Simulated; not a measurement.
## Which start gave this state of Fe₃Se₄?

Fe₃Se₄ is taken as a measured crystal structure (space group C2/m), 7 atoms in the cell. Sizeable forces remain on the atoms, so the positions aren't those of the computed minimum. The computed pressure is over 10 GPa in size, so the cell is far from the computed equilibrium volume (the chosen U may not suit it). Source: COD entry 1527086, which need not be the ambient phase.

```xyz
7
Lattice="6.3518 -1.7705 0.0000 6.3518 1.7705 0.0000 -2.8599 0.0000 5.5100" Properties=species:S:1:pos:R:3 pbc="T T T"
Se    5.0529    0.0000    5.2219
Se    4.7909    0.0000    0.2882
Fe    7.3295    0.0000    4.4091
Fe    2.5143    0.0000    1.1009
Se    0.3917    0.0000    2.6156
Se    9.4521    0.0000    2.8944
Fe    4.9219    0.0000    2.7550
```

Site labels below count the atoms in this order, from 1.

Level of theory: DFT, PBE+U, PAW, plane waves, scalar-relativistic.

```yaml
hubbard_term_dudarev_form: U − J = 5.3 eV on Fe d, on Löwdin-orthonormalised all-electron atomic orbitals
plane_wave_cutoff: 420 eV
k_point_mesh: 6×6×4 (Γ-centred)
occupations: Fermi–Dirac smearing, 0.05 eV
```

Moments by site are taken inside atomic spheres; the rest lies between them.

A static U favours moments and orbital order; the result depends on U and need not be the measured state.

The mesh is too coarse to rank close states of a metal with certainty: differences of some tens of meV/atom may change, at times in sign.

A plain SCF has the search for lower states switched off and ends at the first converged state.

One run gave this history:

```json
{"iteration": "1", "Harris–Foulkes energy + 35310 (eV)": "0.3855", "largest residual (eV)": "1.12e+01", "M (μB)": "10.00", "absolute moment (μB)": "10.14"}
{"iteration": "2", "Harris–Foulkes energy + 35310 (eV)": "0.9606", "largest residual (eV)": "1.50e+00", "M (μB)": "11.84", "absolute moment (μB)": "11.89"}
{"iteration": "3", "Harris–Foulkes energy + 35310 (eV)": "0.9460", "largest residual (eV)": "1.46e+00", "M (μB)": "11.58", "absolute moment (μB)": "11.65"}
{"iteration": "4", "Harris–Foulkes energy + 35310 (eV)": "0.7807", "largest residual (eV)": "8.10e-01", "M (μB)": "11.49", "absolute moment (μB)": "11.58"}
{"iteration": "5", "Harris–Foulkes energy + 35310 (eV)": "0.3644", "largest residual (eV)": "3.42e-01", "M (μB)": "11.18", "absolute moment (μB)": "11.30"}
{"iteration": "6", "Harris–Foulkes energy + 35310 (eV)": "-0.1553", "largest residual (eV)": "4.40e-01", "M (μB)": "10.77", "absolute moment (μB)": "10.96"}
{"iteration": "7", "Harris–Foulkes energy + 35310 (eV)": "-0.9810", "largest residual (eV)": "4.44e-01", "M (μB)": "10.15", "absolute moment (μB)": "10.81"}
{"iteration": "10", "Harris–Foulkes energy + 35310 (eV)": "-1.4763", "largest residual (eV)": "6.15e-02", "M (μB)": "10.01", "absolute moment (μB)": "10.97"}
{"iteration": "14", "Harris–Foulkes energy + 35310 (eV)": "-1.5894", "largest residual (eV)": "2.21e-03", "M (μB)": "10.00", "absolute moment (μB)": "11.08"}
{"iteration": "17", "Harris–Foulkes energy + 35310 (eV)": "-1.5940", "largest residual (eV)": "1.81e-05", "M (μB)": "10.00", "absolute moment (μB)": "11.06"}
{"iteration": "20", "Harris–Foulkes energy + 35310 (eV)": "-1.5942", "largest residual (eV)": "1.60e-06", "M (μB)": "10.00", "absolute moment (μB)": "11.06"}
{"iteration": "23", "Harris–Foulkes energy + 35310 (eV)": "-1.5942", "largest residual (eV)": "1.04e-06", "M (μB)": "10.00", "absolute moment (μB)": "11.06"}
{"iteration": "26", "Harris–Foulkes energy + 35310 (eV)": "-1.5943", "largest residual (eV)": "7.73e-07", "M (μB)": "10.00", "absolute moment (μB)": "11.06"}
{"iteration": "29", "Harris–Foulkes energy + 35310 (eV)": "-1.5944", "largest residual (eV)": "1.09e-05", "M (μB)": "10.00", "absolute moment (μB)": "11.05"}
{"iteration": "33", "Harris–Foulkes energy + 35310 (eV)": "-1.5944", "largest residual (eV)": "1.10e-05", "M (μB)": "10.00", "absolute moment (μB)": "11.05"}
{"iteration": "36", "Harris–Foulkes energy + 35310 (eV)": "-1.5945", "largest residual (eV)": "4.64e-07", "M (μB)": "10.00", "absolute moment (μB)": "11.05"}
{"iteration": "39", "Harris–Foulkes energy + 35310 (eV)": "-1.5945", "largest residual (eV)": "1.79e-07", "M (μB)": "10.00", "absolute moment (μB)": "11.05"}
{"iteration": "42", "Harris–Foulkes energy + 35310 (eV)": "-1.5945", "largest residual (eV)": "1.41e-08", "M (μB)": "10.00", "absolute moment (μB)": "11.05"}
```

It ended ferromagnetic, site moments Se1 -0.12, Se2 -0.12, Fe3 3.28, Fe4 3.28, Se5 -0.07, Se6 -0.07, Fe7 3.35 μB, total 10.00 μB per cell, no gap on the k-mesh.

**Question.** These set-ups ended in different states. Which one gave the run above?
A. spin on, no moments given (the program may seed its own), plain SCF
B. parallel moments scaled by 0.1, plain SCF [Fe3 0.40, Fe4 0.40, Fe7 0.40 μB]
C. opposed moments +-+, plain SCF [Fe3 4.00, Fe4 -4.00, Fe7 4.00 μB]
D. parallel moments, plain SCF [Fe3 4.00, Fe4 4.00, Fe7 4.00 μB]

**Answer.** D. The others ended as follows, with energies against this run: “spin on, no moments given (the program may seed its own), plain SCF” ferromagnetic, -11.2 meV/atom; “opposed moments +-+, plain SCF” ferrimagnetic, +20.1 meV/atom; “parallel moments scaled by 0.1, plain SCF” ferromagnetic, -8.8 meV/atom.

Cost: 4 timed runs behind this (inputs of 7 atoms) needed 37 s to 3.7 min of wall time each, on 2 threads (processor not recorded). The program was a development build.
